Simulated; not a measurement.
Crystal: Si.

```
Si
1.0
     0.00000    2.72185    2.72185
     2.72185    0.00000    2.72185
     2.72185    2.72185    0.00000
Si
2
Cartesian
  2.7219 2.7219 2.7219
  4.0828 4.0828 4.0828
```

```yaml
Program: an electronic-structure code
Task: relaxation of cell and atoms
Functional: revPBE
Dispersion: D4
Potentials_or_basis: built-in PAW
Cutoff: "420 eV (not typed: the program's choice for these potentials)"
k_mesh: 8 × 8 × 8
Occupations: fermi-dirac, width 0.05 eV
Spin: no spin polarisation
```

At the start: volume 20.16 Å³/atom.

Where does the relaxation end?

It ends after 4 steps and the volume is 19.62 Å³/atom (-2.7 %); space group Fd-3m (No. 227, to 0.05 Å).

Step by step:
```
step  energy change (eV)  largest force (eV/Å)  volume (Å³)
   1              0.0000                0.0000        40.33
   2             -0.0080                0.0000        39.52
   3             -0.0086                0.0000        39.24
   4             -0.0085                0.0000        39.24
```

Final structure:
```cif
data_structure
_symmetry_space_group_name_H-M 'P 1'
_symmetry_Int_Tables_number 1
_cell_length_a 3.8144
_cell_length_b 3.8144
_cell_length_c 3.8144
_cell_angle_alpha 60.000
_cell_angle_beta 60.000
_cell_angle_gamma 60.000
_cell_volume 39.24
loop_
_atom_site_label
_atom_site_type_symbol
_atom_site_fract_x
_atom_site_fract_y
_atom_site_fract_z
_atom_site_occupancy
Si1 Si 0.50000 0.50000 0.50000 1
Si2 Si 0.75000 0.75000 0.75000 1
```

Caveat: the plane-wave basis is chosen anew once the cell has moved, so the energies of steps on either side of that aren't comparable; the PAW data sets come from PBE, with cores solved anew for the run's functional, which leaves a small shift of forces and pressure.

Cost: a run of the revPBE+D4 cell relaxation behind this (2 atoms in its input) needed 1.5 s on 2 threads of Intel Xeon 6975P-C (Granite Rapids), with a peak memory of 0.34 GiB. The command was `dft run input.yaml --threads 2 --pin off --max-ram 5632MiB --backend cpu --events-out ev --progress --plain --runs-dir out`. The host was shared, so the time is rough. The program was a development build.
